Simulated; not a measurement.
# Exchange in FeCu₂GeS₄ by functional

```
CELL_PARAMETERS angstrom
-5.32500 5.32500 10.51000
2.66250 -2.66250 5.25500
2.66250 2.66250 -5.25500
ATOMIC_POSITIONS crystal
Fe 0.00000 0.00000 0.00000
Cu 0.37500 0.25000 0.50000
Cu 0.12500 0.75000 0.50000
Ge 0.25000 0.50000 0.00000
S 0.06725 0.13450 0.51800
S 0.43275 0.38350 0.00000
S 0.30825 0.61650 0.48200
S 0.19175 0.86550 0.00000
Fe 0.50000 0.00000 0.00000
Cu 0.87500 0.25000 0.50000
Cu 0.62500 0.75000 0.50000
Ge 0.75000 0.50000 0.00000
S 0.56725 0.13450 0.51800
S 0.93275 0.38350 0.00000
S 0.80825 0.61650 0.48200
S 0.69175 0.86550 0.00000
```

The same starts (parallel, antiparallel patterns that fit this cell, and no moments) were run with plane-wave PAW DFT (atoms fixed, collinear spin, no spin-orbit coupling; 3×6×6 Γ-centred mesh, fermi-dirac occupations of width 0.050 eV) at these levels: PBE, 420 eV; PBE with U_eff = 4.0 eV on Fe d (all-electron-ortho-atomic projectors), 420 eV.

How do order, exchange and moments depend on the level?

The runs give, at zero smearing:

```json
{"level": "PBE", "lowest state": "antiparallel, compensated", "mean moment on Fe (μB)": "3.05", "parallel less best compensated antiparallel (meV per Fe)": "+24", "gain over no moments (meV per Fe)": "1435"}
{"level": "PBE + U", "lowest state": "antiparallel, compensated", "mean moment on Fe (μB)": "3.33", "parallel less best compensated antiparallel (meV per Fe)": "+7", "gain over no moments (meV per Fe)": "3003"}
```

Site moments are taken in small spheres that don't touch (radius about 0.4 of the atom's shortest bond), so those of the magnetic atoms read low. Both levels favour antiparallel moments: the difference runs from +7 to +24 meV per Fe. The moment grows from 3.05 μB under PBE to 3.33 μB under PBE + U.

The cell is that of a Crystallography Open Database entry, unchanged but doubled along one cell vector so that moments can oppose.

Caveats: only orders that fit this cell were tried, so the true order may need a larger cell or canted moments; atoms and cell are held at the entry's values; differences under about 5 meV per magnetic atom weren't tested against a denser mesh or another U, and are taken as unresolved; the U is a value in common use, not computed for this crystal; the state without moments isn't the paramagnet, so the last column is no ordering energy, and a U inflates it.
